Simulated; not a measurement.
Runs of the program on NbPd2. It takes space group Immm (No. 71, orthorhombic). The conventional cell has a = 2.835 Å, b = 3.945 Å, c = 8.441 Å, α = 90.00°, β = 90.00°, γ = 90.00°. Pd (site symmetry mm2) is surrounded by 5 Nb at 2.81 Å and 7 Pd at 2.81 to 2.84 Å. Nb (site symmetry mmm) is surrounded by 10 Pd at 2.81 Å and 2 Nb at 2.84 Å. The cell comes from a database or a generator and needn't be the stable form of this composition.

| task | level | potentials or basis | spin | k mesh | cutoff (eV) | basis error allowed | pressure (GPa) | V0 of scaled cells (Å³/atom) | B0 (GPa) | largest force (eV/Å) |
| --- | --- | --- | --- | --- | --- | --- | --- | --- | --- | --- |
| equation of state | LDA | all-electron LAPW, scalar-relativistic | off | 11 × 11 × 11 | - | 0.002 eV/atom | - | (b) | (a) | - |
| equation of state | PBEsol | all-electron LAPW, scalar-relativistic | off | 11 × 11 × 11 | - | 0.001 eV/atom | - | 15.26 | 222 | - |
| band structure | LDA | all-electron LAPW, scalar-relativistic | off | 11 × 11 × 11 | 236 | 0.002 eV/atom | -11.3 | - | - | 0.07 |
| single point | PBEsol | all-electron LAPW, scalar-relativistic | off | 11 × 11 × 11 | 255 | 0.001 eV/atom | -6.3 | - | - | 0.07 |
| band structure | PBEsol | all-electron LAPW, scalar-relativistic | off | 8 × 8 × 8 | 237 | 0.002 eV/atom | -6.5 | - | - | 0.05 |
| band structure | PBEsol | all-electron LAPW, scalar-relativistic | off | 11 × 11 × 11 | 237 | 0.002 eV/atom | -6.3 | - | - | 0.07 |
| band structure | PBEsol | all-electron LAPW, relativistic spinors | SOC, no magnetisation | 8 × 8 × 8 | 237 | 0.002 eV/atom | -6.5 | - | - | 0.04 |

Alike in all rows: cell as given; smearing fermi-dirac 0.05 eV.

Problem. Fill in the values left out.

Solution. (a) 240; (b) 14.91.

Caveats: the cell was scaled at fixed shape and fractional positions, which overstates the stiffness of a crystal with free parameters, most of all of layers and chains (some runs); the k mesh is thin for a metal, which can move the energy by tens of meV per atom (some runs).

Not every run made on this cell is shown here.

Wall-clock times with 3 atoms in the input: PBEsol band structure (2 runs), 27 to 55 s each; LDA band structure, 52 s; PBEsol single point, 94 s; PBEsol band structure with spin-orbit coupling, 5.3 min; LDA equation of state, 7.6 min; PBEsol equation of state, 10 min. They ran on 2 threads of Arm Neoverse V2. Each time covers all that its run computed. The hosts were shared, so the times are rough. The program was a development build.
